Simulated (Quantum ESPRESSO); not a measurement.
# GaP (F-43m): modes at Γ and the response to a field

Which modes does GaP (F-43m) have at the zone centre?

Program: Quantum ESPRESSO 7.5. Level of theory: DFT LDA, scalar-relativistic, plane waves, GBRV ultrasoft pseudopotentials. Results are calculated unless marked as measured.

**Measured values to reproduce.**

For GaP, zinc blende (literature value (Ref. 21), 300 K), “Temperature dependence of the optical phonon reflection band in GaP” (2021, arxiv:2105.06662) quotes earlier work: Raman mode (TO at Gamma) 367.3 cm⁻¹; infrared mode (TO at Gamma) 366.3 ± 0.3 cm⁻¹.

## Step 1: Starting point

The structure is cubic, space group F-43m (No. 216). The conventional cell has a = 5.451 Å, b = 5.451 Å, c = 5.451 Å, α = 90.00°, β = 90.00°, γ = 90.00°. Nearest to Ga lie 4 P at 2.36 Å. Nearest to P lie 4 Ga at 2.36 Å. Farther neighbours are not listed.

## Step 2: A first look

Before anything dear is run, a loose run with smearing shows whether this is a metal and how far the cell is from rest.

File probe.in:

```
&control
   calculation = 'scf'
   prefix = 'x'
   outdir = './tmp'
   pseudo_dir = './pseudo'
   tprnfor = .true.
   tstress = .true.
   verbosity = 'high'
/
&system
   ibrav = 0
   nat = 2
   ntyp = 2
   ecutwfc = 55.0
   ecutrho = 440.0
   occupations = 'smearing'
   smearing = 'gaussian'
   degauss = 0.01
/
&electrons
   conv_thr = 1.0d-07
   mixing_beta = 0.7
   electron_maxstep = 100
/
ATOMIC_SPECIES
 Ga     69.7230  Ga.upf
 P      30.9738  P.upf
CELL_PARAMETERS angstrom
    -2.725250000    0.000000000    2.725250000
     0.000000000    2.725250000    2.725250000
    -2.725250000    2.725250000    0.000000000
ATOMIC_POSITIONS crystal
 Ga     0.000000000   0.000000000   0.000000000
 P      0.250000000   0.250000000   0.250000000
K_POINTS automatic
 6 6 6 0 0 0
```

Started as:

```sh
$ OMP_NUM_THREADS=1 mpirun -n 4 pw.x -nk 4 -in probe.in > probe.out
```

What it wrote:

```text
[banners, grids, parts of the stress and lines that vanish by symmetry left out]
Program PWSCF v.7.5
     Message from routine setup:
     using ibrav=0 with symmetry is DISCOURAGED, use correct ibrav instead
[...]
kinetic-energy cutoff     =      55.0000  Ry
     charge density cutoff     =     440.0000  Ry
     scf convergence threshold =      1.0E-07
[...]
Exchange-correlation=  SLA  PZ   NOGX NOGC
                           (   1   1   0   0   0   0   0)
[...]
24 Sym. Ops. (no inversion) found
[...]
(     0          1          0      )
                  (     0          0          1      )
[...]
(  0.0000000  1.0000000  0.0000000 )
                  ( -0.0000000 -0.0000000  1.0000000 )
[...]
(     1          0         -1      )
                  (     0          0         -1      )
[...]
(  0.0000000  1.0000000  0.0000000 )
[...]
(    -1          0          1      )
                  (    -1          0          0      )
[...]
( -0.0000000 -0.0000000  1.0000000 )
                  (  0.0000000 -1.0000000 -0.0000000 )
[...]
number of k points=    16  Gaussian smearing, width (Ry)=  0.0100
[...]
End of self-consistent calculation
[...]
the Fermi energy is     8.2167 ev
!    total energy              =    -430.59425747 Ry
[...]
convergence has been achieved in  10 iterations
[...]
atom    1 type  1   force =    -0.00000000    0.00000000   -0.00000000
     atom    2 type  2   force =     0.00000000   -0.00000000    0.00000000
[...]
Total force =     0.000000     Total SCF correction =     0.000000
[...]
total   stress  (Ry/bohr**3)                   (kbar)     P=      -31.83
[...]
XML data file, charge density, pseudopotentials, collected wavefunctions

   JOB DONE.
```

Elapsed: 6 s, on 4 MPI ranks of Intel Xeon Platinum 8375C at 2.90GHz (Ice Lake), shared host; 23 s of CPU time.

This step gave:

```
volume per atom   : 20.24 Å³
pressure          : -3.183 GPa
gap on the k-mesh : 1.492 eV
```

A gap of 1.5 eV opens on this mesh, so the crystal is taken as an insulator; the start stands at -3.2 GPa.

## Step 3: Relaxing the cell and atoms

The relaxation runs at a cutoff a fifth above that of the response, since stress converges more slowly with the basis than frequencies do. Forces and stress are brought to rest with tight thresholds.

File relax.in:

```
&control
   calculation = 'vc-relax'
   prefix = 'x'
   outdir = './tmp'
   pseudo_dir = './pseudo'
   tprnfor = .true.
   tstress = .true.
   forc_conv_thr = 2.0d-05
   etot_conv_thr = 1.0d-07
   nstep = 40
/
&system
   ibrav = 0
   nat = 2
   ntyp = 2
   ecutwfc = 66
   ecutrho = 528.0
   occupations = 'fixed'
   nbnd = 14
/
&electrons
   conv_thr = 1.0d-11
   mixing_beta = 0.7
   electron_maxstep = 100
/
&ions
/
&cell
   press_conv_thr = 0.2
/
ATOMIC_SPECIES
 Ga     69.7230  Ga.upf
 P      30.9738  P.upf
CELL_PARAMETERS angstrom
    -2.725250000    0.000000000    2.725250000
     0.000000000    2.725250000    2.725250000
    -2.725250000    2.725250000    0.000000000
ATOMIC_POSITIONS crystal
 Ga     0.000000000   0.000000000   0.000000000
 P      0.250000000   0.250000000   0.250000000
K_POINTS automatic
 8 8 8 0 0 0
```

Started as:

```sh
$ OMP_NUM_THREADS=1 mpirun -n 4 pw.x -nk 4 -in relax.in > relax.out
```

What it wrote:

```text
[banners, grids, parts of the stress and lines that vanish by symmetry left out]
[banner, memory and clock lines left out]
Program PWSCF v.7.5

[...]
kinetic-energy cutoff     =      66.0000  Ry
     charge density cutoff     =     528.0000  Ry
     scf convergence threshold =      1.0E-11
[...]
energy convergence thresh.=      1.0E-07
     force convergence thresh. =      2.0E-05
     press convergence thresh. =      2.0E-01
     Exchange-correlation=  SLA  PZ   NOGX NOGC
                           (   1   1   0   0   0   0   0)
[...]
24 Sym. Ops. (no inversion) found
[...]
number of k points=    29
[...]
End of self-consistent calculation
[...]
highest occupied, lowest unoccupied level (ev):     7.4798    8.9702
!    total energy              =    -430.59598183 Ry
[...]
convergence has been achieved in  14 iterations
[...]
atom    1 type  1   force =     0.00000000    0.00000000    0.00000000
     atom    2 type  2   force =     0.00000000    0.00000000    0.00000000
     Total force =     0.000000     Total SCF correction =     0.000000
[...]
total   stress  (Ry/bohr**3)                   (kbar)     P=      -28.67
[...]
number of bfgs steps    =   0
[...]
CELL_PARAMETERS (angstrom)
[...]
ATOMIC_POSITIONS (crystal)
Ga               0.0000000000        0.0000000000        0.0000000000
P                0.2500000000        0.2500000000        0.2500000000
[...]
New effective cutoffs (rho, wfc):  532.10   66.63
[...]
End of self-consistent calculation
[...]
highest occupied, lowest unoccupied level (ev):     7.6755    9.1437
!    total energy              =    -430.59659785 Ry
[...]
convergence has been achieved in   7 iterations
[...]
atom    1 type  1   force =     0.00000000    0.00000000    0.00000000
     atom    2 type  2   force =    -0.00000000   -0.00000000    0.00000000
     Total force =     0.000000     Total SCF correction =     0.000000
[...]
total   stress  (Ry/bohr**3)                   (kbar)     P=      -17.02
[...]
number of bfgs steps    =   1
[...]
CELL_PARAMETERS (angstrom)
[...]
ATOMIC_POSITIONS (crystal)
Ga              -0.0000000000        0.0000000000        0.0000000000
P                0.2500000000        0.2500000000        0.2500000000
[...]
New effective cutoffs (rho, wfc):  539.61   67.57
[...]
End of self-consistent calculation
[...]
highest occupied, lowest unoccupied level (ev):     7.9616    9.3873
!    total energy              =    -430.59690160 Ry
[...]
convergence has been achieved in   8 iterations
[...]
atom    1 type  1   force =    -0.00000000   -0.00000000    0.00000000
     atom    2 type  2   force =     0.00000000    0.00000000   -0.00000000
     Total force =     0.000000     Total SCF correction =     0.000000
[...]
total   stress  (Ry/bohr**3)                   (kbar)     P=        1.17
[...]
number of bfgs steps    =   2
[...]
CELL_PARAMETERS (angstrom)
[...]
ATOMIC_POSITIONS (crystal)
[...]
New effective cutoffs (rho, wfc):  539.13   67.51
[...]
End of self-consistent calculation
[...]
highest occupied, lowest unoccupied level (ev):     7.9431    9.3717
!    total energy              =    -430.59690386 Ry
[...]
convergence has been achieved in   7 iterations
[...]
atom    1 type  1   force =    -0.00000000    0.00000000    0.00000000
     atom    2 type  2   force =     0.00000000   -0.00000000   -0.00000000
     Total force =     0.000000     Total SCF correction =     0.000000
[...]
total   stress  (Ry/bohr**3)                   (kbar)     P=       -0.05
[...]
number of bfgs steps    =   3
[...]
small trust_radius: resetting bfgs history
[...]
CELL_PARAMETERS (angstrom)
[...]
ATOMIC_POSITIONS (crystal)
[...]
New effective cutoffs (rho, wfc):  539.14   67.51
[...]
End of self-consistent calculation
[...]
highest occupied, lowest unoccupied level (ev):     7.9435    9.3720
!    total energy              =    -430.59690387 Ry
[...]
convergence has been achieved in   4 iterations
[...]
atom    1 type  1   force =     0.00000000    0.00000000    0.00000000
     atom    2 type  2   force =    -0.00000000   -0.00000000    0.00000000
     Total force =     0.000000     Total SCF correction =     0.000000
[...]
total   stress  (Ry/bohr**3)                   (kbar)     P=       -0.02
[...]
bfgs converged in   5 scf cycles and   4 bfgs steps
[...]
End of BFGS Geometry Optimization
     Final enthalpy           =    -430.5969038665 Ry
     File ./tmp/x.bfgs deleted, as requested
[...]
CELL_PARAMETERS (angstrom)
[...]
ATOMIC_POSITIONS (crystal)
Ga              -0.0000000000        0.0000000000        0.0000000000
P                0.2500000000        0.2500000000        0.2500000000
[...]
Final scf calculation at the relaxed structure.
[...]
kinetic-energy cutoff     =      66.0000  Ry
     charge density cutoff     =     528.0000  Ry
     scf convergence threshold =      1.0E-13
[...]
press convergence thresh. =      2.0E-01
     Exchange-correlation=  SLA  PZ   NOGX NOGC
                           (   1   1   0   0   0   0   0)
[...]
24 Sym. Ops. (no inversion) found
[...]
number of k points=    29
[...]
c_bands:  1 eigenvalues not converged
[...]
End of self-consistent calculation
[...]
highest occupied, lowest unoccupied level (ev):     7.9435    9.3720
!    total energy              =    -430.59675215 Ry
[...]
convergence has been achieved in  25 iterations
[...]
atom    1 type  1   force =     0.00000000    0.00000000   -0.00000000
     atom    2 type  2   force =    -0.00000000   -0.00000000    0.00000000
     Total force =     0.000000     Total SCF correction =     0.000000
[...]
total   stress  (Ry/bohr**3)                   (kbar)     P=        0.20
[...]
XML data file, charge density, pseudopotentials, collected wavefunctions
```

Elapsed: 65 s, on 4 MPI ranks; 4.3 min of CPU time.

Relaxation path:

```csv
step,energy less that of the first step (eV),largest force (eV/Å),pressure (GPa),volume (Å³)
1,0.0000,0.0000,-2.87,40.48
2,-0.0084,0.0000,-1.70,39.89
3,-0.0125,0.0000,0.12,39.06
4,-0.0125,0.0000,-0.01,39.11
5,-0.0125,0.0000,0.00,39.11
6,-0.0105,0.0000,0.02,39.11
```

```csv
"conventional cell, symmetrised",before,after,change
a (Å),5.451,5.388,-1.1 %
b (Å),5.451,5.388,-1.1 %
c (Å),5.451,5.388,-1.1 %
volume (Å³/atom),20.24,19.56,-3.4 %
```

Final coordinates:

```cif
data_structure
_symmetry_space_group_name_H-M 'P 1'
_symmetry_Int_Tables_number 1
_cell_length_a 3.8102
_cell_length_b 3.8102
_cell_length_c 3.8102
_cell_angle_alpha 60.000
_cell_angle_beta 60.000
_cell_angle_gamma 60.000
_cell_volume 39.11
loop_
_atom_site_label
_atom_site_type_symbol
_atom_site_fract_x
_atom_site_fract_y
_atom_site_fract_z
_atom_site_occupancy
Ga1 Ga 0.00000 0.00000 0.00000 1
P2 P 0.25000 0.25000 0.25000 1
```

The last row of the table of steps is pw.x's closing run on a basis chosen anew for the final cell, so its energy can jump.

This step gave:

```
volume per atom   : 19.56 Å³
pressure          : 0.02 GPa
gap on the k-mesh : 1.428 eV
```

The volume changes by -3.4 % from the cell with which this run began.

## Step 4: Self-consistent run for the response

The response is built on this ground state, so it is converged far tighter than an energy would need. With a gap, occupations are fixed, which also allows the response to an electric field.

File scf.in:

```
&control
   calculation = 'scf'
   prefix = 'x'
   outdir = './tmp'
   pseudo_dir = './pseudo'
   tprnfor = .true.
   tstress = .true.
/
&system
   ibrav = 0
   nat = 2
   ntyp = 2
   ecutwfc = 55.0
   ecutrho = 440.0
   occupations = 'fixed'
   nbnd = 14
/
&electrons
   conv_thr = 1.0d-12
   mixing_beta = 0.7
   electron_maxstep = 100
/
ATOMIC_SPECIES
 Ga     69.7230  Ga.upf
 P      30.9738  P.upf
CELL_PARAMETERS angstrom
    -2.694213159    0.000000000    2.694213159
     0.000000000    2.694213159    2.694213159
    -2.694213159    2.694213159    0.000000000
ATOMIC_POSITIONS crystal
 Ga     0.000000000   0.000000000   0.000000000
 P      0.250000000   0.250000000   0.250000000
K_POINTS automatic
 8 8 8 0 0 0
```

Started as:

```sh
$ OMP_NUM_THREADS=1 mpirun -n 4 pw.x -nk 4 -in scf.in > scf.out
```

What it wrote:

```text
[banners, grids, parts of the stress and lines that vanish by symmetry left out]
[banner, memory and clock lines left out]
Program PWSCF v.7.5

[...]
kinetic-energy cutoff     =      55.0000  Ry
     charge density cutoff     =     440.0000  Ry
     scf convergence threshold =      1.0E-12
[...]
Exchange-correlation=  SLA  PZ   NOGX NOGC
                           (   1   1   0   0   0   0   0)
[...]
24 Sym. Ops. (no inversion) found
[...]
number of k points=    29
[...]
End of self-consistent calculation
[...]
highest occupied, lowest unoccupied level (ev):     7.9434    9.3719
!    total energy              =    -430.59616868 Ry
[...]
convergence has been achieved in  16 iterations
[...]
atom    1 type  1   force =    -0.00000000    0.00000000    0.00000000
     atom    2 type  2   force =     0.00000000   -0.00000000   -0.00000000
     Total force =     0.000000     Total SCF correction =     0.000000
[...]
total   stress  (Ry/bohr**3)                   (kbar)     P=        2.08
[...]
XML data file, charge density, pseudopotentials, collected wavefunctions
```

Run time: 10 s. Hardware: 4 MPI ranks.

Read from the output:

```
pressure          : 0.2080 GPa
gap on the k-mesh : 1.429 eV
```

The cell stands at 0.21 GPa, close enough for stiff modes, while soft ones can move.

(Part 1 of 4 ends here.)

[Host names and launcher messages were left out of these logs when they were recorded.]

[Logs are printed without paths, hosts, clocks, repeated set-up lines and the standing remarks that a program may print on its own settings, such as how far it seeks lower states.]

[Hosts, paths, dates, database ids (printed as entryN), source tags and the programs' standing remarks are cut or masked in the printed files.]
